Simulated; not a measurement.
CrSBr:

```
CELL_PARAMETERS angstrom
3.54046 0.00000 0.00000
0.00000 4.75547 0.00000
0.00000 0.00000 8.39404
ATOMIC_POSITIONS crystal
Br 0.50000 0.50000 0.33404
Br 0.00000 0.00000 0.66596
Cr 0.00000 0.50000 0.12126
Cr 0.50000 0.00000 0.87874
S 0.00000 0.00000 0.07050
S 0.50000 0.50000 0.92950
```

The cell is a database's computed one.

Base run:

```yaml
Program: an electronic-structure code
Functional: PBEsol
Potentials_or_basis: all-electron LAPW, scalar-relativistic
Cutoff: 280 eV
Density_cutoff: 1121 eV
Basis_error_allowed: 0.001 eV/atom
k_mesh: 8 × 6 × 3
Occupations: fermi-dirac, width 0.05 eV
Spin: collinear spin, ferromagnetic start
Starting_moments: "[0.0, 0.0, 3.0, 3.0, 0.0, 0.0] μB"
```

Its results: band gap on the k mesh 0.32 eV, direct; pressure -2.9 GPa; net moment 6.00 μB per cell; site moments Br +0.01; Cr +2.91; S -0.10 μB; largest force 0.340 eV/Å.

After a change of settings the same cell gave: band gap on the k mesh 1.07 eV, indirect (least direct gap 1.08 eV); pressure -0.1 GPa; net moment 6.00 μB per cell; site moments Br -0.00; Cr +2.98; S -0.11 μB; largest force 0.016 eV/Å. Which change was it?
A. basis error allowed from 0.001 eV/atom to 0.002 eV/atom
B. functional from PBEsol to LDA; basis error allowed from 0.001 eV/atom to 0.002 eV/atom
C. functional from PBEsol to r2SCAN; basis error allowed from 0.001 eV/atom to 0.002 eV/atom

C.

Caveats: only a ferromagnetic start was run, and an antiferromagnetic order may lie lower in energy; an odd mesh through Γ misses points on the zone boundary, where band edges often lie (some runs).

Not every run made on this cell is shown here.

Wall time of the runs with 6 atoms in the input: PBEsol single point, 75 s; LDA band structure, 96 s; PBEsol band structure, 1.8 min; r2SCAN band structure, 1.8 min. They ran on 4 threads of Arm Neoverse V1. Launch command: `dft run input.yaml --threads 4 --pin off --max-ram 14336MiB --backend cpu --events-out ev --progress --plain --runs-dir out`. The times give a sense of scale, and aren't a controlled comparison. The hosts were shared, and the program was a development build.
